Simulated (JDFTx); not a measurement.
# Zr2AlC (P1) in JDFTx: single point with PBEsol

Aim: the single point of Zr2AlC with PBEsol.

Everything below comes from runs of JDFTx 1.7.0 (patched build). Logs are shortened: lines on timing, memory, paths and dates and some standing lists are left out, and cuts for length are marked. The log counts tension as positive stress, the text compression.

### 1 The cell of the first run

The typed cell holds 8 atoms: a = 3.319 Å, b = 3.319 Å, c = 14.582 Å, α = 90.00°, β = 90.00°, γ = 120.00°.

The cell comes from a database or a generator and needn't be the stable form of this composition.

### 2 Single point, PBEsol (atoms moved at random, drawn with an rms of 0.05 Å)

Input file Zr2AlC.in:

```
lattice \
    6.2727640828    -3.1363820414     0.0000000000 \
    0.0000000000     5.4323730478     0.0000000000 \
    0.0000000000     0.0000000000    27.5559066595
coords-type Lattice
ion Zr     0.3382120000     0.6557990000     0.4128520000 1
ion Zr     0.6603820000     0.3324310000     0.9155130000 1
ion Zr     0.6619920000     0.3145760000     0.5905260000 1
ion Zr     0.3319700000     0.6800280000     0.0869720000 1
ion Al     0.6536410000     0.3140900000     0.2512270000 1
ion Al     0.3231160000     0.6449720000     0.7509710000 1
ion C      0.0076010000     0.0059670000     0.5026360000 1
ion C     -0.0003520000     0.0087140000     0.0003190000 1

ion-species pseudo/Zr.upf
ion-species pseudo/Al.upf
ion-species pseudo/C.upf
elec-cutoff 41 328
elec-ex-corr gga-PBEsol
kpoint-folding 9 9 2
elec-smearing Fermi 0.0018374661
elec-n-bands 40
electronic-SCF nIterations 100 energyDiffThreshold 1e-09
electronic-minimize nIterations 30 energyDiffThreshold 1e-7
converge-empty-states yes
forces-output-coords Cartesian

dump-name run.$VAR
dump End Ecomponents EigStats BandEigs Kpoints Forces Stress ElecDensity Dtot KEdensity
```

Potentials or basis: PseudoDojo-SR-PBEsol-0.4.1-standard with smoothed tails.

Started as:

```console
$ jdftx -c 1 -i Zr2AlC.in -o Zr2AlC.out
```

What it wrote:

```text
*************** JDFTx 1.7.0 (patched build) ***************

Input parsed successfully to the following command list (including defaults):
[... the input with its defaults ...]

---------- Setting up symmetries ----------

Found 24 point-group symmetries of the bravais lattice
Found 1 space-group symmetries with basis
Applied RMS atom displacement 0 bohrs to make symmetries exact.

---------- Initializing the Grid ----------
R =
[      6.27276     -3.13638            0  ]
[            0      5.43237            0  ]
[            0            0      27.5559  ]
unit cell volume = 938.995
G =
[    1.00166   0.578309         -0  ]
[          0    1.15662          0  ]
[          0         -0   0.228016  ]
Minimum fftbox size, Smin = [  52  52  228  ]
Chosen fftbox size, S = [  54  54  240  ]

---------- Initializing tighter grid for wavefunction operations ----------
R =
[      6.27276     -3.13638            0  ]
[            0      5.43237            0  ]
[            0            0      27.5559  ]
unit cell volume = 938.995
G =
[    1.00166   0.578309         -0  ]
[          0    1.15662          0  ]
[          0         -0   0.228016  ]
Minimum fftbox size, Smin = [  40  40  160  ]
Chosen fftbox size, S = [  40  40  160  ]

---------- Exchange Correlation functional ----------
Initalized PBEsol GGA exchange.
Initalized PBEsol GGA correlation.

---------- Setting up pseudopotentials ----------
Width of ionic core gaussian charges (only for fluid interactions / plotting) set to 0

Reading pseudopotential file 'pseudo/Zr.upf':
  'Zr' pseudopotential, 'PBESOL' functional
  Generated using ONCVPSP code by D. R. Hamann
  12 valence electrons, 4 orbitals, 6 projectors, 1001 radial grid points, with lMax = 2
    4S    l: 0   occupation:  2.0   eigenvalue: -2.001217
    4P    l: 1   occupation:  6.0   eigenvalue: -1.191752
    4D    l: 2   occupation:  2.0   eigenvalue: -0.132729
    5S    l: 0   occupation:  2.0   eigenvalue: -0.164081
  Core radius for overlap checks: 1.48 bohrs.

Reading pseudopotential file 'pseudo/Al.upf':
  'Al' pseudopotential, 'PBESOL' functional
  Generated using ONCVPSP code by D. R. Hamann
  3 valence electrons, 2 orbitals, 6 projectors, 1001 radial grid points, with lMax = 2
    3S    l: 0   occupation:  2.0   eigenvalue: -0.283523
    3P    l: 1   occupation:  1.0   eigenvalue: -0.098840
  Core radius for overlap checks: 1.74 bohrs.

Reading pseudopotential file 'pseudo/C.upf':
  'C' pseudopotential, 'PBESOL' functional
  Generated using ONCVPSP code by D. R. Hamann
  4 valence electrons, 2 orbitals, 4 projectors, 1001 radial grid points, with lMax = 1
    2S    l: 0   occupation:  2.0   eigenvalue: -0.501565
    2P    l: 1   occupation:  2.0   eigenvalue: -0.192331
  Core radius for overlap checks: 1.21 bohrs.
[... 38 lines left out ...]
	FillingsUpdate:  mu: +0.444955431  nElectrons: 62.000000
	FillingsUpdate:  mu: +0.431613524  nElectrons: 62.000000
SCF: Cycle:  0   F: -205.406981439366746   dF: -1.805e-01   |Residual|: 9.866e-02   |deigs|: 8.596e-03
	FillingsUpdate:  mu: +0.429342205  nElectrons: 62.000000
SCF: Cycle:  1   F: -205.415476418152480   dF: -8.495e-03   |Residual|: 5.116e-02   |deigs|: 5.220e-03
	FillingsUpdate:  mu: +0.426898728  nElectrons: 62.000000
SCF: Cycle:  2   F: -205.417866959064696   dF: -2.391e-03   |Residual|: 1.181e-02   |deigs|: 6.178e-03
	FillingsUpdate:  mu: +0.426689827  nElectrons: 62.000000
SCF: Cycle:  3   F: -205.418001387163770   dF: -1.344e-04   |Residual|: 5.025e-03   |deigs|: 4.506e-04
	FillingsUpdate:  mu: +0.426598979  nElectrons: 62.000000
SCF: Cycle:  4   F: -205.418041284221943   dF: -3.990e-05   |Residual|: 7.327e-04   |deigs|: 2.171e-04
	FillingsUpdate:  mu: +0.426606331  nElectrons: 62.000000
SCF: Cycle:  5   F: -205.418050373719950   dF: -9.089e-06   |Residual|: 3.333e-04   |deigs|: 4.455e-05
	FillingsUpdate:  mu: +0.426605134  nElectrons: 62.000000
SCF: Cycle:  6   F: -205.418053508496257   dF: -3.135e-06   |Residual|: 1.072e-04   |deigs|: 2.595e-05
	FillingsUpdate:  mu: +0.426600682  nElectrons: 62.000000
SCF: Cycle:  7   F: -205.418055712358807   dF: -2.204e-06   |Residual|: 8.716e-05   |deigs|: 2.136e-05
[... 17 lines left out ...]
SCF: Cycle: 16   F: -205.418058399588062   dF: -1.066e-08   |Residual|: 5.542e-06   |deigs|: 6.054e-06
	FillingsUpdate:  mu: +0.426591101  nElectrons: 62.000000
SCF: Cycle: 17   F: -205.418058408785328   dF: -9.197e-09   |Residual|: 5.935e-06   |deigs|: 6.833e-06
	FillingsUpdate:  mu: +0.426591054  nElectrons: 62.000000
SCF: Cycle: 18   F: -205.418058413005582   dF: -4.220e-09   |Residual|: 6.725e-06   |deigs|: 5.563e-06
	FillingsUpdate:  mu: +0.426591231  nElectrons: 62.000000
SCF: Cycle: 19   F: -205.418058415753080   dF: -2.747e-09   |Residual|: 1.267e-05   |deigs|: 6.711e-06
	FillingsUpdate:  mu: +0.426591114  nElectrons: 62.000000
SCF: Cycle: 20   F: -205.418058417704287   dF: -1.951e-09   |Residual|: 1.091e-05   |deigs|: 6.054e-06
	FillingsUpdate:  mu: +0.426590926  nElectrons: 62.000000
SCF: Cycle: 21   F: -205.418058419100106   dF: -1.396e-09   |Residual|: 6.843e-06   |deigs|: 5.454e-06
	FillingsUpdate:  mu: +0.426590797  nElectrons: 62.000000
SCF: Cycle: 22   F: -205.418058419796779   dF: -6.967e-10   |Residual|: 3.971e-06   |deigs|: 4.469e-06
	FillingsUpdate:  mu: +0.426590758  nElectrons: 62.000000
SCF: Cycle: 23   F: -205.418058420194484   dF: -3.977e-10   |Residual|: 3.273e-06   |deigs|: 5.468e-06
SCF: Converged (|Delta E|<1.000000e-09 for 2 iters).

Setting wave functions to eigenvectors of Hamiltonian
Converging empty states (this may take a while):
EmptyStates: None of the convergence criteria satisfied.
|deigs|: 2.086e-04

# Stress tensor in Cartesian coordinates [Eh/a0^3]:
[  0.000124581  1.91123e-06 -8.57736e-06  ]
[  1.91123e-06  0.000127128  7.34313e-06  ]
[ -8.57736e-06  7.34313e-06  0.000119495  ]

# Ionic positions in lattice coordinates:
ion Zr   0.338212000000000   0.655799000000000   0.412852000000000 1
ion Zr   0.660382000000000   0.332431000000000   0.915513000000000 1
ion Zr   0.661992000000000   0.314576000000000   0.590526000000000 1
ion Zr   0.331970000000000   0.680028000000000   0.086972000000000 1
ion Al   0.653641000000000   0.314090000000000   0.251227000000000 1
ion Al   0.323116000000000   0.644972000000000   0.750971000000000 1
ion C   0.007601000000000   0.005967000000000   0.502636000000000 1
ion C  -0.000352000000000   0.008714000000000   0.000319000000000 1

# Forces in Cartesian coordinates:
force Zr  -0.003439546766439   0.004614549906867   0.018487302263709 1
force Zr   0.000767560354549   0.003903647720228  -0.002496292423248 1
force Zr   0.000082684264236   0.008464335124814  -0.016843998617337 1
force Zr   0.001990769175642  -0.004993737323451  -0.000514117671548 1
force Al   0.000718442725351   0.002871770869023  -0.002190823810700 1
force Al  -0.000157601234540   0.001849068666869   0.003871103744999 1
force C   0.001699053980404  -0.013913054572305  -0.003363910590484 1
force C  -0.001660890775984  -0.002795508539165   0.003051340315937 1

# Energy components:
   Eewald =     -141.3224239787497254
       EH =       57.0119164522228132
     Eloc =     -177.3648032127125020
      Enl =       21.5225480240562561
      Exc =      -46.1997146351052592
 Exc_core =       13.8240817894877175
       KE =       67.1113288447962333
-------------------------------------
     Etot =     -205.4170667160045127
       TS =        0.0009917041899598
-------------------------------------
        F =     -205.4180584201944839

IonicMinimize: Iter:   0  F: -205.418058420194484  |grad|_K:  6.586e-03
IonicMinimize: None of the convergence criteria satisfied after 0 iterations.

#--- Lowdin population analysis ---
# oxidation-state Zr +0.609 +0.602 +0.605 +0.601
# oxidation-state Al -0.416 -0.415
# oxidation-state C -0.675 -0.670

Dumping 'run.eigStats' ...
	eMin: -1.346316 at state 1 ( [ +0.000000 +0.000000 +0.500000 ] spin 0 )
	HOMO: +0.426589 at state 25 ( [ +0.111111 -0.222222 +0.500000 ] spin 0 )
	mu  : +0.426590
	LUMO: +0.426718 at state 13 ( [ +0.111111 +0.111111 +0.500000 ] spin 0 )
	eMax: +0.586429 at state 19 ( [ +0.111111 +0.444444 +0.500000 ] spin 0 )
	HOMO-LUMO gap: +0.000129
	Optical gap  : +0.001396 at state 45 ( [ +0.222222 -0.111111 +0.500000 ] spin 0 )
WARNING: the last solve of the electrons (or of bands or displaced states from it) ended unconverged.
Done!
```

Run time: 78 min. Hardware: 1 thread of Intel Xeon Platinum 8259CL at 2.50GHz (Skylake/Cascade Lake), shared host; peak memory 2.5 GiB.

What came out:

```
Free energy            : -5589.7101 eV
Pressure               : -3.6 GPa
Largest force          : 0.996 eV/Å
Band gap on the k mesh : none (metal or under the smearing width)
Loewdin charges        : Zr +0.61, +0.60; Al -0.42, -0.41; C -0.68, -0.67 e
```

Forces on the atoms (eV/Å):
```
Zr  -0.177  0.237  0.951
Zr   0.039  0.201 -0.128
Zr   0.004  0.435 -0.866
Zr   0.102 -0.257 -0.026
Al   0.037  0.148 -0.113
Al  -0.008  0.095  0.199
C    0.087 -0.715 -0.173
C   -0.085 -0.144  0.157
```

Caveat: the empty levels aren't tightly converged.
